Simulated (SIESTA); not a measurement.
## Bi2O3 under changes of volume

One of the cells (15.245 Å³/atom); the others are scaled copies at fixed shape and fractional positions:

```
CELL_PARAMETERS angstrom
3.85352 0.00000 0.00000
-1.92676 3.33725 0.00000
0.00000 0.00000 5.92726
ATOMIC_POSITIONS crystal
Bi 0.33333 0.66667 0.24352
Bi 0.66667 0.33333 0.75648
O 0.00000 0.00000 0.00000
O 0.33333 0.66667 0.63152
O 0.66667 0.33333 0.36848
```

Measurements of this composition are mostly on another form, of space group No. 14.

* Program: SIESTA 5.4.2
* Functional: LDA
* Potentials or basis: PseudoDojo 0.4 standard (LDA files)
* Basis: DZP (energy shift 0.003 Ry; two zetas on semicore shells)
* Grid cutoff: 800 Ry
* Energy shift: 0.003 Ry
* k mesh: 6 × 6 × 4
* Occupations: fermi-dirac, width 0.05 eV
* Spin: no spin polarisation

| volume (Å³/atom) | energy over the lowest point (meV/atom) | pressure (GPa) | gap on the mesh (eV) | largest force (eV/Å) |
| --- | --- | --- | --- | --- |
| 14.330 | 23.37 | 9.7 | 1.08 | 1.042 |
| 14.635 | ? | ? | ? | ? |
| 14.940 | 1.22 | 2.2 | 1.06 | 0.594 |
| 15.245 | 0.00 | -0.9 | 1.05 | 0.398 |
| 15.550 | 4.43 | -3.7 | 1.04 | 0.217 |
| 15.855 | 13.87 | -6.2 | 1.03 | 0.073 |
| 16.160 | 27.83 | -8.4 | 1.01 | 0.105 |

**Question.** What does the run at 14.635 Å³/atom give?

**Answer.** Energy over the lowest point 8.75 meV/atom; pressure 5.8 GPa; gap on the mesh 1.07 eV; largest force 0.810 eV/Å.

Worked out: A Birch-Murnaghan fit of order 3 (a polynomial in V^(-2/3)) to the other rows has its minimum at 15.15 Å³/atom with B0 = V·E''(V) = 152 GPa and B' = 4.6 at fixed shape and positions, which overstates the stiffness. It gives 8.76 meV/atom at 14.635 Å³/atom, against the run's 8.75, and -dE/dV = 5.7 GPa, against 5.8. A straight line through the other rows of the gap, of slope -0.555 eV per unit of ln V, gives 1.07 eV, against the run's 1.07.

Energies are extrapolated to zero smearing.

Caveats: spin-orbit coupling is left out, which as a rule narrows the gap of such compounds by several tenths of an eV; the basis of atomic orbitals isn't converged, which shifts pressures, moduli and gaps; forces of over 1 eV/Å show positions far from the minimum, so gaps and moduli don't describe the material at rest (some runs).

A mesh can miss the band edges.

Cost: 7 timed runs behind this (LDA single point; inputs of 5 atoms) took 79 to 85 s of wall time each (median 81 s), on one thread of Arm Neoverse V1. Launch command of the longest: `siesta < Bi2O3.fdf > Bi2O3.out 2>&1`. The hosts were shared with other jobs.
